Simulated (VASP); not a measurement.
# CaNiN (P4_2/mmc) in VASP: settings compared, part 2 of 2

VASP 6.6.1. Earlier steps stand in the parts before.

## 3. Single point, RPBE, collinear spin, twin_end start

INCAR

```
PREC = Accurate ; ENCUT = 520
EDIFF = 1E-6 ; ISMEAR = -1
SIGMA = 0.1 ; LREAL = F
LASPH = T ; NELM = 150
ALGO = Normal ; ISIF = 2
LWAVE = F ; LCHARG = T
ISPIN = 2 ; MAGMOM = 0 0 0.22 0.22 0.07 0.07
LORBIT = 11 ; LMAXMIX = 4
GGA = RP ; LELF = T
LVHAR = T ; NBANDS = 38
```

KPOINTS

```
Automatic mesh
0
Gamma
  5 5 3
```

POSCAR

```
CaNiN
1.0
    3.5809970000      0.0000000000      0.0000000000
    0.0000000000      3.5809970000      0.0000000000
    0.0000000000      0.0000000000      7.0097910000
Ca Ni N
2 2 2
Direct
    0.0000000000      0.0000000000      0.2500000000
    0.0000000000      0.0000000000      0.7500000000
    0.5000000000      0.5000000000      0.0000000000
    0.5000000000      0.5000000000      0.5000000000
    0.0000000000      0.5000000000      0.0000000000
    0.5000000000      0.0000000000      0.5000000000
```

Potentials or basis: VASP PAW PBE potentials, release 64 (Ca_sv, Ni, N).

The run is started by

```sh
$ cat potpaw_PBE.64/Ca_sv/POTCAR potpaw_PBE.64/Ni/POTCAR potpaw_PBE.64/N/POTCAR > POTCAR
$ mpirun -np 1 vasp_std > vasp.out
```

OUTCAR:

```text
PREC = Accurate
   ENCUT = 520
   EDIFF = 1E-6
   ISMEAR = -1
   LREAL = F
   LASPH = T
   NELM = 150
   ISIF = 2
   ISPIN = 2
   LORBIT = 11
   GGA = RP

 ion  position               nearest neighbor table
   1  0.000  0.000  0.250-   3 3.08   4 3.08   3 3.08   4 3.08   3 3.08   4 3.08   3 3.08   4 3.08

   2  0.000  0.000  0.750-   3 3.08   4 3.08   3 3.08   4 3.08   3 3.08   4 3.08   3 3.08   4 3.08

   3  0.500  0.500  0.000-   5 1.79   5 1.79   1 3.08   1 3.08   2 3.08   1 3.08   2 3.08   2 3.08
                             1 3.08   2 3.08
   4  0.500  0.500  0.500-   6 1.79   6 1.79   1 3.08   1 3.08   2 3.08   2 3.08   1 3.08   2 3.08
                             1 3.08   2 3.08
   5  0.000  0.500  0.000-   3 1.79   3 1.79
   6  0.500  0.000  0.500-   4 1.79   4 1.79

  LATTYP: Found a simple tetragonal cell.
 ALAT       =     3.5809970000
 C/A-ratio  =     1.9574970323

  Lattice vectors:

 A1 = (   3.5809970000,   0.0000000000,   0.0000000000)
 A2 = (   0.0000000000,   3.5809970000,   0.0000000000)
 A3 = (   0.0000000000,   0.0000000000,   7.0097910000)

Analysis of symmetry for initial positions (statically):
=====================================================================
 Subroutine PRICEL returns:
 Original cell was already a primitive cell.

 Routine SETGRP: Setting up the symmetry group for a
 simple tetragonal supercell.

 Subroutine GETGRP returns: Found 16 space group operations
 (whereof  8 operations were pure point group operations)
 out of a pool of 16 trial point group operations.

The static configuration has the point symmetry D_2h.
 The point group associated with its full space group is D_4h.

Analysis of symmetry for dynamics (positions and initial velocities):
=====================================================================
 Subroutine PRICEL returns:
 Original cell was already a primitive cell.

 Routine SETGRP: Setting up the symmetry group for a
 simple tetragonal supercell.

[... 172 lines left out ...]

 k-point     1 :       0.0000    0.0000    0.0000
  band No.  band energies     occupation
      1     -35.0553      1.00000
      2     -35.0323      1.00000
      3     -16.3035      1.00000
      4     -16.0019      1.00000
      5     -16.0019      1.00000
      6     -15.9680      1.00000
[... 469 lines left out ...]
     36      11.8121      0.00000
     37      12.1355      0.00000
 Fermi energy:         5.2196317379

 spin component 2

 k-point     1 :       0.0000    0.0000    0.0000
  band No.  band energies     occupation
      1     -35.0525      1.00000
      2     -35.0295      1.00000
      3     -16.2961      1.00000
      4     -15.9990      1.00000
      5     -15.9990      1.00000
      6     -15.9653      1.00000
[... 469 lines left out ...]
     36      11.8297      0.00000
     37      12.1587      0.00000
 [bands above 37 left out]

------------------------ aborting loop because EDIFF is reached ----------------------------------------

  FORCE on cell =-STRESS in cart. coord.  units (eV):
  Direction    XX          YY          ZZ          XY          YZ          ZX
  --------------------------------------------------------------------------------------
  -------------------------------------------------------------------------------------
  Total        1.4393178      1.4393178      1.9240421     -0.0000000      0.0000000      0.0000000
  in kB       25.6539531     25.6539531     34.2935291     -0.0000000      0.0000000      0.0000000
  external PRESSURE =      28.5338117 kB  Pullay stress =       0.0000000 kB

 VOLUME and BASIS-vectors are now :
 -----------------------------------------------------------------------------
  energy-cutoff  :      520.00
  volume of cell :       89.89
      direct lattice vectors                 reciprocal lattice vectors
     3.580997000  0.000000000  0.000000000     0.279251840  0.000000000  0.000000000
     0.000000000  3.580997000  0.000000000     0.000000000  0.279251840  0.000000000
     0.000000000  0.000000000  7.009791000     0.000000000  0.000000000  0.142657606

 POSITION                                       TOTAL-FORCE (eV/Angst)
 -----------------------------------------------------------------------------------
      0.00000      0.00000      1.75245         0.000000      0.000000     -0.000000
      0.00000      0.00000      5.25734         0.000000      0.000000      0.000000
      1.79050      1.79050      0.00000         0.000000      0.000000      0.000000
      1.79050      1.79050      3.50490         0.000000      0.000000      0.000000
      0.00000      1.79050      0.00000         0.000000      0.000000      0.000000
      1.79050      0.00000      3.50490         0.000000      0.000000      0.000000
 -----------------------------------------------------------------------------------
    total drift:                                0.000000      0.000000      0.000000

  FREE ENERGIE OF THE ION-ELECTRON SYSTEM (eV)
  ---------------------------------------------------
  free  energy   TOTEN  =       -33.0451194307 eV

  energy  without entropy=      -32.9238631876  energy(sigma->0) =      -32.98449131

 total charge

# of ion       s       p       d       tot
------------------------------------------
    1        2.043   5.869   0.292   8.203
    2        2.043   5.869   0.292   8.203
    3        0.554   0.564   8.375   9.493
    4        0.554   0.564   8.375   9.493
    5        1.257   2.422   0.000   3.679
    6        1.257   2.422   0.000   3.679
--------------------------------------------------
tot          7.706  17.710  17.333  42.749

 magnetization (x)

# of ion       s       p       d       tot
------------------------------------------
    1        0.000   0.000   0.003   0.004
    2        0.000   0.000   0.003   0.004
    3       -0.000  -0.002   0.197   0.195
    4       -0.000  -0.002   0.197   0.195
    5        0.002   0.061   0.000   0.062
    6        0.002   0.061   0.000   0.062
--------------------------------------------------
tot          0.003   0.118   0.400   0.521
```

OSZICAR:

```text
N       E                     dE             d eps       ncg     rms          rms(c)
DAV:   1     0.495151678275E+03    0.49515E+03   -0.23009E+04  1824   0.146E+03
DAV:   2     0.154972172746E+02   -0.47965E+03   -0.45288E+03  1854   0.394E+02
DAV:   3    -0.394331801481E+02   -0.54930E+02   -0.52652E+02  2628   0.131E+02
DAV:   4    -0.425792662084E+02   -0.31461E+01   -0.30893E+01  2818   0.286E+01
DAV:   5    -0.427816732453E+02   -0.20241E+00   -0.20214E+00  2870   0.559E+00    0.312E+01
DAV:   6    -0.589958718206E+02   -0.16214E+02   -0.14374E+02  2246   0.150E+02    0.581E+01
DAV:   7    -0.358727234599E+02    0.23123E+02   -0.43180E+01  2222   0.747E+01    0.158E+01
DAV:   8    -0.329865624170E+02    0.28862E+01   -0.13802E+01  2566   0.484E+01    0.510E+00
DAV:   9    -0.330358866523E+02   -0.49324E-01   -0.23218E+00  2630   0.111E+01    0.129E+00
DAV:  10    -0.330461299688E+02   -0.10243E-01   -0.18128E-01  2782   0.213E+00    0.945E-01
DAV:  11    -0.330434241391E+02    0.27058E-02   -0.21123E-02  2602   0.114E+00    0.420E-01
DAV:  12    -0.330447514019E+02   -0.13273E-02   -0.46888E-03  2390   0.466E-01    0.191E-01
DAV:  13    -0.330448318204E+02   -0.80418E-04   -0.83680E-04  2648   0.207E-01    0.118E-01
DAV:  14    -0.330449731432E+02   -0.14132E-03   -0.27007E-04  2626   0.113E-01    0.721E-02
DAV:  15    -0.330450970160E+02   -0.12387E-03   -0.33440E-04  2342   0.166E-01    0.352E-02
DAV:  16    -0.330451142691E+02   -0.17253E-04   -0.66920E-05  2590   0.589E-02    0.206E-02
DAV:  17    -0.330451188210E+02   -0.45520E-05   -0.17176E-05  2270   0.293E-02    0.971E-03
DAV:  18    -0.330451194307E+02   -0.60965E-06   -0.92604E-07  1524   0.943E-03
   1 F= -.33045119E+02 E0= -.32984491E+02  d E =-.121256E+00  mag=     0.5512
```

stdout:

```text
POSCAR found type information on POSCAR CaNiN
 POSCAR found :  3 types and       6 ions
 scaLAPACK will be used
 -----------------------------------------------------------------------------
|                                                                             |
|                                                                             |
|     You enforced a specific xc type in the INCAR file but a different       |
|     I HOPE YOU KNOW WHAT YOU ARE DOING!                                     |
|                                                                             |
 -----------------------------------------------------------------------------

 LDA part: xc-table for (Slater+PW92), standard interpolation
 POSCAR, INCAR and KPOINTS ok, starting setup
 FFT: planning ... GRIDC
 FFT: planning ... GRID_SOFT
 FFT: planning ... GRID
 WAVECAR not read
 entering main loop
```

Wall time 2.3 min (1 thread of Intel Xeon Platinum 8559C (Emerald Rapids), shared host); peak memory 0.26 GiB.

What came out:

* Free energy: -33.0451 eV
* Pressure: 2.9 GPa
* Band gap on the k mesh: none (metal or under the smearing width)
* Net moment: 0.55 μB per cell
* Site moments: Ca +0.00; Ni +0.20; N +0.06 μB
* Valence electrons inside the program's atomic spheres: Ca 8.20; Ni 9.49; N 3.68

Caveat: the PAW data sets were made with another functional, which shifts forces and pressure a little.
